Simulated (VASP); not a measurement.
**TaS2: relaxation of shape and atoms at fixed volume with LDA**

The system is TaS2, a slab with vacuum.

```xyz
3
Lattice="3.3140 0.0000 0.0000 -1.6570 2.8700 0.0000 0.0000 0.0000 21.1162" Properties=species:S:1:pos:R:3 pbc="T T T"
Ta    0.0000    0.0000   10.5581
S     0.0000    1.9133    9.0000
S     0.0000    1.9133   12.1162
```

```yaml
Program: VASP 6.6.1
Task: relaxation of shape and atoms at fixed volume
Functional: LDA
Potentials_or_basis: VASP PAW LDA potentials, release 64 (Ta_pv, S)
Cutoff: 520 eV
k_mesh: 12 × 12 × 1
Occupations: gaussian, width 0.05 eV
Spin: no spin polarisation
Dipole_correction: yes
Further_INCAR_settings: ALGO = Fast; EDIFF = 1e-07; IBRION = 2; EDIFFG = -0.003; NSW = 100; ISIF = 4
```

```
Energy gained by relaxing : 6.6 meV/atom
Ionic steps               : 7
Band gap on the k mesh    : none (metal or under the smearing width)
```

Step by step:
| step | energy change (eV) | largest force (eV/Å) | pressure (GPa) |
| --- | --- | --- | --- |
| 1 | 0.0000 | 0.3486 | -1.10 |
| 2 | -0.0104 | 0.1283 | -0.68 |
| 3 | -0.0143 | 0.1129 | -0.23 |
| 4 | -0.0198 | 0.0132 | -0.06 |
| 5 | -0.0199 | 0.0066 | -0.03 |
| 6 | -0.0199 | 0.0035 | -0.03 |
| 7 | -0.0199 | 0.0015 | -0.03 |

Final structure:
```
CELL_PARAMETERS angstrom
3.27627 0.00000 0.00000
-1.63814 2.83733 0.00000
0.00000 0.00000 21.60533
ATOMIC_POSITIONS crystal
Ta 0.00000 0.00000 0.50000
S 0.33333 0.66667 0.42820
S 0.33333 0.66667 0.57180
```

Levels at points of the mesh, in eV from the Fermi level:
| k point | band 8 | band 9 | band 10 | band 11 | band 12 | band 13 | band 14 | band 15 |
| --- | --- | --- | --- | --- | --- | --- | --- | --- |
| (0.00, 0.00, 0.00) | -2.40 | -1.55 | -1.19 | -1.19 | 0.99 | 3.45 | 3.45 | 3.57 |
| (0.50, 0.00, 0.00) | -3.83 | -2.90 | -1.52 | -1.08 | -0.24 | 3.85 | 4.23 | 4.58 |

Run time: 11 min on 1 thread of Intel(R) Xeon(R) Platinum 8259CL CPU @ 2.50GHz (Skylake/Cascade Lake) (shared host), peak memory 0.3 GiB.

The run has no spin-orbit coupling, so splittings on Ta are missing.
